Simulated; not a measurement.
The cell is the one relaxed in the Materials Project (mp-41), not relaxed further here; entries there can be hypothetical.

Input and log of a run on Zr: DFT, r2SCAN, all-electron LAPW, scalar-relativistic.

```yaml
crystal:
  lattice:
    - [-1.7908472709, 1.7908472709, 1.7908472709]
    - [1.7908472709, -1.7908472709, 1.7908472709]
    - [1.7908472709, 1.7908472709, -1.7908472709]
  atoms:
    - { symbol: Zr, position: [0.0, 0.0, 0.0] }
kpoints:
  mp_grid: { grid: [13, 13, 13] }
  band_path:
    path:
      - [0.0, 0.0, 0.0]
      - [0.5, -0.5, 0.5]
      - [0.0, 0.0, 0.5]
      - [0.0, 0.0, 0.0]
      - [0.25, 0.25, 0.25]
      - [0.5, -0.5, 0.5]
      - [0.25, 0.25, 0.25]
      - [0.0, 0.0, 0.5]
    npoints: 8
scf:
  occupations: { method: fermi_dirac, width: 0.05 }
hamiltonian:
  xc: r2scan
  pseudopotentials: { kind: all_electron, lapw: { basis_error: 0.00025 } }
output:
  forces: true
  stress: true
  eigenvalues: true
  populations: true
  dos: { projected: true, de: 0.2, e_range: [-14, 8] }
```

What the program printed:

```
Zr: projections on atomic orbitals take those of the free atom 1s2 2s2 2p6 3s2 3p6 3d10 4s2 4p6 4d2 5s2, of charge +0.00 (hamiltonian.pseudopotentials.projection_atoms)
LAPW: plane waves up to 7.432 Å⁻¹, error target 2.5e-4 eV per atom; small_component_spin mean_spin; Zr in spheres of 1.551 Å, 28 of its electrons in bands, Dirac shells []
Engine: dft
Pseudopotentials: kind: all_electron
Pseudopotential: Zr, LAPW, valence charge 28, Koelling and Harmon's equation, gaussian nucleus
Functional definition: r2SCAN
  parameter k0 = 0.174
  parameter k1 = 0.065
  parameter a1 = 4.9479
  exchange = r2scan_x(k0 = k0, k1 = k1, a1 = a1)
  correlation = r2scan_c
Crystal: 1 atoms, lattice volume = 22.974 Å³
Basis set: ecut = 210.46190012235937 eV, 141 PW (Γ), exchange–correlation at level 3
Bands: 18, of which v1, the nominal top of the filled ones, is band 14 counted from 1 (13 counted from 0)
Symmetry: 48 space group operations
Space group: Im-3m (ITA 229), of the structure as read, at distance tolerance 2.8e-5 Å
k-points: 84 of 2197
Non-local potential: Zr, projectors of the file, none
Initial density: superposition of atomic densities (chi_scale 0.1, normalization cell)
Initial wavefunctions: plane waves of lowest kinetic energy (no species holds an atomic orbital)
Functional: x = r2scan, c = r2scan; τ floored in thin density (d = 2e-4 eV/Å³)
iter 1 solved again at ethr=1.82e-4 eV; its pass at ethr=1.00e-1 eV (dr2=5.10e-2 eV) is discarded
SCF iter   1: F=—  HF=-97942.346926 eV  |F-HF|=—  |Δ(HF+E_count)|=         —  Δρ=1.58e-2  dr2=5.17e-2  dr2_τ=9.49e-3  ethr=1.82e-4  ⟨swp⟩=3.0  Hψ=9772  notcnv=0
preconditioner: auto → Kerker (q_TF=auto, 2.820 Å⁻¹)  [metal: Δε(μ)=0.016 eV  Ē_g=5.492 eV  σ=0.050 eV  W_gap=0.08  n_scr=12 (ndim 8)  ℏωp=15.5 eV  f_vac=0.000  D(μ)=1.78/eV (n_scr^D=18)]
SCF iter   2: F=—  HF=-97942.313001 eV  |F-HF|=—  |Δ(HF+E_count)|=   3.39e-2  Δρ=9.12e-3  dr2=1.97e-2  dr2_τ=2.29e-2  ethr=1.82e-4  ⟨swp⟩=2.0  Hψ=4773  notcnv=0  defer=1
SCF iter   3: F=—  HF=-97942.328378 eV  |F-HF|=—  |Δ(HF+E_count)|=   1.54e-2  Δρ=5.39e-3  dr2=7.90e-3  dr2_τ=1.91e-4  ethr=7.04e-5  ⟨swp⟩=2.0  Hψ=4476  notcnv=0
SCF iter   4: F=—  HF=-97942.333072 eV  |F-HF|=—  |Δ(HF+E_count)|=         —  Δρ=1.97e-3  dr2=1.25e-3  dr2_τ=1.80e-3  ethr=2.82e-5  ⟨swp⟩=2.0  Hψ=4371  notcnv=0
the basis was enlarged: its passes take 2.2 MiB over the memory plan, 1 of 1 planned eigensolver slots
iter 5 solved again at ethr=1.90e-7 eV; its pass at ethr=4.48e-6 eV (dr2=5.31e-5 eV) is discarded
SCF iter   5: F=—  HF=-97942.333161 eV  |F-HF|=—  |Δ(HF+E_count)|=   8.86e-5  Δρ=5.15e-4  dr2=5.31e-5  dr2_τ=1.24e-4  ethr=1.90e-7  ⟨swp⟩=2.0  Hψ=7543  notcnv=0
SCF iter   6: F=—  HF=-97942.333196 eV  |F-HF|=—  |Δ(HF+E_count)|=   3.52e-5  Δρ=1.33e-4  dr2=3.56e-6  dr2_τ=7.77e-8  ethr=1.90e-7  ⟨swp⟩=2.0  Hψ=4482  notcnv=0
SCF iter   7: F=-97942.333197 eV  HF=-97942.333197 eV  |F-HF|=8.67e-8  |Δ(HF+E_count)|=   4.43e-7  Δρ=1.97e-5  dr2=6.31e-8  dr2_τ=4.25e-8  ethr=1.27e-8  ⟨swp⟩=2.2  Hψ=4497  notcnv=0
SCF 1 converged in 7 iterations: F = -97942.333197 eV  dr2 = 6.31e-8
NSCF: frozen V_eff on 57 k-points
SCF converged after 7 iterations
Free energy (F): -97942.333197 eV
Harris-Foulkes:  -97942.333197 eV  (|F-HF|=8.67e-8)
Internal energy: -97942.317838 eV  (E = F + TS)
E sigma→0 (E₀):  -97942.325517 eV
Entropy (-TS):   -0.015359 eV (-15.359 meV/atom)
Fermi energy:    15.764040 eV
--- Per-component energies (eV) ---
  E_band       = -3440.057016
  E_kinetic    = 101159.502936
  E_xc         = -3126.963676
  E_electrostatic = -195974.857098  (all electrons and nuclei)
  E_smearing   = -0.015359  (= −TS)
  E_closure    = 0.000000  (closes the sum)
  Σ components = -97942.333197   (vs F -97942.333197, Δ=0.00e0)
  Basis errors (estimates in eV, not in F): energy 9.3e-5 per atom: plane waves 7.9e-5 (2.6e-5 summed), levels above the bands 1.0e-75, relativity 7.3e-8, radial functions 1.4e-5, core shells 4.1e-8; eigenvalues (radial functions only) 3.8e-7; not estimated: angular momenta, meshes, grids; target (lapw.basis_error) 2.5e-4; muffin-tin radii Zr 1.551 Å
--- Forces (eV/Å), atoms counted from 1 ---
  atom   1  Zr     0.00000000    -0.00000000     0.00000000
  max |Σ_I F_I| component: 2.96e-31 eV/Å
--- Stress (GPa, compression-positive) ---
       -0.114334      -0.000000      -0.000000
       -0.000000      -0.114334      -0.000000
       -0.000000      -0.000000      -0.114334
  P = ⅓ Tr σ = -0.1143 GPa (-1.143 kbar)
--- Band table (eV; the first three rows and the last of 84) ---
  k-point 0: bands = ["-301.2451", "-301.2451", "-301.2451", "-155.0984", "-155.0984", "-155.0984", "-155.0982", "-155.0982", "-34.4161", "-11.1975", "-11.1975", "-11.1975", "10.0228", "17.0637", "17.0637", "17.0637", "19.6207", "19.6207"]
  k-point 1: bands = ["-301.2451", "-301.2451", "-301.2451", "-155.0984", "-155.0984", "-155.0984", "-155.0982", "-155.0982", "-34.4064", "-11.2627", "-11.2169", "-11.1980", "10.2368", "16.9167", "17.0065", "17.2675", "19.4000", "19.6175"]
  k-point 2: bands = ["-301.2451", "-301.2451", "-301.2451", "-155.0984", "-155.0984", "-155.0984", "-155.0982", "-155.0982", "-34.3793", "-11.4402", "-11.2702", "-11.1996", "10.8342", "16.5413", "16.7463", "17.8656", "19.0936", "19.6325"]
  k-point 83: bands = ["-301.2451", "-301.2451", "-301.2451", "-155.0984", "-155.0984", "-155.0984", "-155.0982", "-155.0982", "-34.1270", "-11.9153", "-11.9028", "-11.9028", "13.0322", "13.0539", "21.1799", "21.1799", "21.6385", "23.3705"]
--- Löwdin populations: 1 site ---
  site symbol       q [e]
     0     Zr     39.9337
  spilling = 0.001658 (of n_electrons = 40.000000)
```

Time and hardware: the run behind this took 17 s of wall time on one thread (processor not recorded). The program was a development build.
